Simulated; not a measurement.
Input and command of a plane-wave DFT calculation:

```yaml
crystal:
  lattice:
    - [3.12864, 0.0, 0.0]
    - [0.0, 3.12864, 0.0]
    - [0.0, 0.0, 3.51972]
  atoms:
    - { symbol: Mg, position: [0.5, 0.5, 0.5] }
    - { symbol: Au, position: [0.0, 0.0, 0.0] }
basis:
  ecutwfc: 420
kpoints:
  mp_grid: { grid: [14, 14, 14] }
hamiltonian:
  xc: pbesol
scf:
  occupations: { method: gaussian, width: 0.15 }
output:
  forces: true
  stress: true
  eigenvalues: true
```

```bash
dft run input.yaml --threads 1 --pin off --max-ram 2560MiB --backend cpu --events-out ev --progress --plain --runs-dir out
```

Processor: Arm Neoverse V2, 1 thread, on a host shared with other jobs.

Problem. Estimate time, memory and problem size.

Solution. About 6.5 s on 1 thread of Arm Neoverse V2, with other jobs on the host, peak memory 0.41 GiB. It solves 19 bands at 288 k points (the mesh reduced by symmetry) with about 675 plane waves, in 7 SCF iterations.
